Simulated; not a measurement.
A run of the program is set up as follows.

input.yaml

```yaml
crystal:
  lattice:
    - [3.829202, 0.0, 0.0]
    - [0.0, 3.829202, 0.0]
    - [0.0, 0.0, 3.829202]
  atoms:
    - { symbol: Ga, position: [0.0, 0.0, 0.0] }
    - { symbol: Cr, position: [0.5, 0.5, 0.0], spin: 3.0 }
    - { symbol: Cr, position: [0.0, 0.5, 0.5], spin: 3.0 }
    - { symbol: Cr, position: [0.5, 0.0, 0.5], spin: 3.0 }
    - { symbol: "N", position: [0.5, 0.5, 0.5] }
hamiltonian:
  xc: r2scan
  pseudopotentials: { kind: paw }
magnetization:
  spin_polarized: true
kpoints:
  mp_grid: { grid: [7, 7, 7] }
  band_path:
    path:
      - [[0.0, 0.0, 0.0], [0.0, 0.5, 0.0], [0.5, 0.5, 0.0], [0.0, 0.0, 0.0], [0.5, 0.5, 0.5], [0.0, 0.5, 0.0]]
      - [[0.5, 0.5, 0.0], [0.5, 0.5, 0.5]]
    npoints: 14
scf:
  occupations: { method: fermi_dirac, width: 0.05 }
  n_extra_bands: 12
output:
  forces: true
  stress: true
  eigenvalues: true
  fatbands: false
```

Potentials or basis: built-in PAW.

Command:

```bash
$ dft run input.yaml --threads 2 --pin off --max-ram 5632MiB --backend cpu --events-out ev --progress --plain --runs-dir out
```

What does it give for the band gap on the k mesh?

None (metal or under the smearing width).

Predict the site moments.

Ga -0.14; Cr +1.71; N -0.15 μB.

Levels at the corners of the path, in eV from the Fermi level:
Spin up:
| point | band 29 | band 30 | band 31 | band 32 | band 33 | band 34 | band 35 | band 36 | band 37 | band 38 |
| --- | --- | --- | --- | --- | --- | --- | --- | --- | --- | --- |
| Γ | -1.15 | -1.15 | -0.75 | -0.75 | 0.53 | 0.84 | 0.84 | 0.84 | 1.81 | 1.81 |
| X | -1.64 | -1.02 | -1.02 | -0.91 | -0.39 | 0.46 | 0.46 | 0.85 | 2.56 | 2.99 |
| M | -2.04 | -1.11 | -1.07 | -0.72 | -0.51 | -0.40 | 1.17 | 1.18 | 1.18 | 4.34 |
| Γ | -1.15 | -1.15 | -0.75 | -0.75 | 0.53 | 0.84 | 0.84 | 0.84 | 1.81 | 1.81 |
| R | -2.01 | -2.01 | -2.01 | -0.77 | -0.77 | 0.56 | 0.56 | 0.56 | 1.89 | 2.85 |
| X | -1.64 | -1.02 | -1.02 | -0.91 | -0.39 | 0.46 | 0.46 | 0.85 | 2.56 | 2.99 |
| M | -2.04 | -1.11 | -1.07 | -0.72 | -0.51 | -0.40 | 1.17 | 1.18 | 1.18 | 4.34 |
| R | -2.01 | -2.01 | -2.01 | -0.77 | -0.77 | 0.56 | 0.56 | 0.56 | 1.89 | 2.85 |
Spin down:
| point | band 23 | band 24 | band 25 | band 26 | band 27 | band 28 | band 29 | band 30 | band 31 | band 32 |
| --- | --- | --- | --- | --- | --- | --- | --- | --- | --- | --- |
| Γ | -2.01 | -2.01 | -2.01 | -1.83 | -1.83 | 1.68 | 1.68 | 1.68 | 1.88 | 1.88 |
| X | -5.22 | -2.16 | -2.16 | -1.67 | -0.45 | 0.81 | 1.32 | 1.43 | 1.43 | 1.81 |
| M | -3.70 | -3.70 | -1.96 | -0.26 | -0.26 | 0.31 | 0.31 | 1.19 | 1.67 | 1.69 |
| Γ | -2.01 | -2.01 | -2.01 | -1.83 | -1.83 | 1.68 | 1.68 | 1.68 | 1.88 | 1.88 |
| R | -2.73 | -2.73 | -2.73 | -0.23 | -0.23 | -0.23 | 0.41 | 0.41 | 0.41 | 2.52 |
| X | -5.22 | -2.16 | -2.16 | -1.67 | -0.45 | 0.81 | 1.32 | 1.43 | 1.43 | 1.81 |
| M | -3.70 | -3.70 | -1.96 | -0.26 | -0.26 | 0.31 | 0.31 | 1.19 | 1.67 | 1.69 |
| R | -2.73 | -2.73 | -2.73 | -0.23 | -0.23 | -0.23 | 0.41 | 0.41 | 0.41 | 2.52 |

Caveat: the magnetic or orbital state may not be the lowest; only a ferromagnetic start was run, and an antiferromagnetic order may lie lower in energy. With open d or f shells a metallic result of r2SCAN can be an artefact of self-interaction; +U or a hybrid may open a gap.

A run of the r2SCAN band structure behind this (5 atoms in its input) took 38 s on 2 threads of Arm Neoverse N1, with a peak memory of 0.56 GiB. The host was shared, so the time is rough. The program was a development build.
